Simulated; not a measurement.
# Charge transition levels of the Cd on the Zn site in ZnSe, term by term

Method: DFT PBE, scalar-relativistic, plane waves, PAW. Settings: 420 eV cutoff, 2×2×2 k-mesh, shifted by half a step, Gaussian smearing of 0.01 eV, collinear spin in charge +1, -1 alone.

Host crystal, relaxed:

```yaml
crystal:
  lattice:
    - [0.00000, 2.86588, 2.86588]
    - [2.86588, 0.00000, 2.86588]
    - [2.86588, 2.86588, 0.00000]
  atoms:
    - { symbol: Zn, position: [0.00000, 0.00000, 0.00000] }
    - { symbol: Se, position: [0.75000, 0.75000, 0.75000] }
```

The Cd on the Zn site was set at (0.000, 0.000, 0.000) of the host cell, in a supercell of 32 sites (753 Å³), relaxed at fixed cell in each charge q, from a start with the atoms near it displaced at random. The host's Kohn–Sham gap is 1.15 eV and its static dielectric constant 10.8 (mean). For each charge: the supercell's free energy over the neutral one with q electrons exchanged at the valence band top, F(q) − F(0) + qE_v; the image-charge term; and the term that aligns the potential far from the defect with the host's.

| q | F(q) − F(0) + qE_v (eV) | image charge (eV) | alignment (eV) |
| --- | --- | --- | --- |
| +1 | 0.142 | 0.212 | 0.116 |
| 0 | 0.000 | 0.000 | 0.000 |
| -1 | 2.800 | 0.212 | -0.280 |

Add the terms and find the levels between neighbouring charges, ε(q/q′) = [A(q′) − A(q)]/(q − q′), with and without the two corrections.

A(q): 0.470 eV for +1, 0.000 eV for 0, 2.732 eV for -1.
| level | corrected (eV over E_v) | uncorrected (eV) |
| --- | --- | --- |
| (+1/0) | -0.47 | -0.14 |
| (0/-1) | 2.73 | 2.80 |

As a check, a point charge in a simple cubic cell of this volume has q²αe²/(2εL) = 0.208 q² eV (e² = 14.40 eV Å, α = 2.837, L = 9.10 Å); the shape of the real cell can change it somewhat. The term grows as q², so it pushes donor levels down and acceptor levels up. The program doubts the alignment for q = +1, -1, so levels beside it are uncertain by about that term.

Which of these charges is lowest with the Fermi level at the valence band top, at mid-gap and at the conduction band bottom?

The line A(q) + qE_F that lies lowest gives the charge: 0 at E_F = 0.00 eV, 0 at E_F = 0.58 eV, 0 at E_F = 1.15 eV. (+1/0) and (0/-1) fall outside this Kohn–Sham gap, so the change of charge isn't reached within it; the real gap is usually wider and may hold a localised level, while a level that comes from a carrier in the host's bands only marks the band edge and moves with it. In charge +1, -1 the cell has partly filled levels, from a carrier spread over the host's bands, a defect level that the small cell broadens into a band, or a degenerate defect level, so the levels beside it are doubtful. In charge +1 the extra carrier may sit in the host's bands, sampled away from their edge; a term of -0.47 eV would put the level beside it at that edge (it also undoes corrections that don't apply to a spread carrier) and isn't included above. In charge -1 the extra carrier may sit in the host's bands, sampled away from their edge; a term of -1.58 eV would put the level beside it at that edge (it also undoes corrections that don't apply to a spread carrier) and isn't included above. Charges beyond those computed could lie lower near the band edges.

The neutral defect forms at 0.29 eV with atoms taken from and returned to the elements. What are the formation energies at those three Fermi levels, and what share of sites would hold the defect at 1200 K with E_F at mid-gap, if the host still stood at that temperature?

E_f = E_f(0) + A(q) + qE_F = 0.29, 0.29, 0.29 eV. With E_f this low the dilute formula fails: it would go in as a solid solution, not as isolated defects, or these chemical potentials lie outside the host's range of stability. Both elements stand at their elemental potentials, a limit that the host or competing compounds often put out of reach. The small cell and the narrow Kohn–Sham gap leave errors of tenths of an eV or more.

Cd on the Zn site stays neutral at all three Fermi levels examined, so its formation energy holds at 0.29 eV throughout. This is the behaviour expected of an isovalent substituent. Cd and Zn belong to the same group, and both enter the selenide as divalent cations with a filled d shell, so the exchange leaves no electron over and no bond short of one. The calculation therefore gives no sign that Cd by itself dopes ZnSe, and the computed transition levels shouldn't be read as donor or acceptor ionisation energies of Cd.

The modest energy cost probably combines two effects: the strain of fitting a larger cation into the ZnSe lattice, and the replacement of Zn–Se bonds by somewhat weaker Cd–Se bonds. A low cost agrees with the well-known ability of ZnSe and CdSe to form mixed crystals. Because the energy is referred to the elemental metals, however, it isn't a mixing energy between the two selenides and can't by itself settle whether an alloy would separate into them.

Time and hardware: 7 of the runs behind this (inputs of 2 to 32 atoms) took 9.8 s to 7.3 min of wall time each (median 12 s), on 1 to 4 threads of Arm Neoverse V2 or Intel Xeon Platinum 8488C (Sapphire Rapids), where recorded. Of these: PBE single point, 12 s on 4 threads; PBE relaxation (3 runs), 3 to 7.3 min each on 4 threads. Launch command of the longest: `dft run input.yaml --threads 4 --pin off --max-ram 10240MiB --backend cpu --events-out ev --progress --plain --runs-dir out`. The times give a sense of scale, and aren't a controlled comparison. Some machines were shared, so the times are rough. The program was a development build.
